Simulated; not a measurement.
# PtSe2 (Sudovikovite): the effect of functional

PtSe2 (Sudovikovite):

```xyz
3
Lattice="3.7240 0.0000 0.0000 -1.8620 3.2251 0.0000 0.0000 0.0000 5.0620" Properties=species:S:1:pos:R:3 pbc="T T T"
Pt    0.0000    0.0000    0.0000
Se    1.8620    1.0750    3.7965
Se    0.0000    2.1501    1.2655
```

Alike in all runs:

| Item | Value |
| --- | --- |
| Program | unnamed code |
| Task | band structure |
| Potentials or basis | all-electron LAPW, scalar-relativistic |
| Basis error allowed | 0.002 eV/atom |
| k mesh | 8 × 8 × 5 |
| Occupations | fermi-dirac, width 0.05 eV |
| Spin | no spin polarisation |

| functional | cutoff | pressure (GPa) | largest force (eV/Å) |
| --- | --- | --- | --- |
| PBEsol | 292 eV (chosen from the basis error) | ? | ? |
| LDA | 293 eV (chosen from the basis error) | -0.4 | 0.20 |
| r2SCAN | 292 eV (chosen from the basis error) | 4.9 | 0.37 |

Question: What does the run with functional PBEsol give?

Answer: Pressure 2.1 GPa; largest force 0.34 eV/Å.

Runs at the PBE level aren't shown here.

Wall-clock times with 3 atoms in the input: PBEsol band structure, 24 s; LDA band structure, 27 s; r2SCAN band structure, 32 s. They ran on 2 threads of Arm Neoverse V2. This isn't a like-for-like benchmark. The hosts were shared, so the times are rough. The program was a development build.
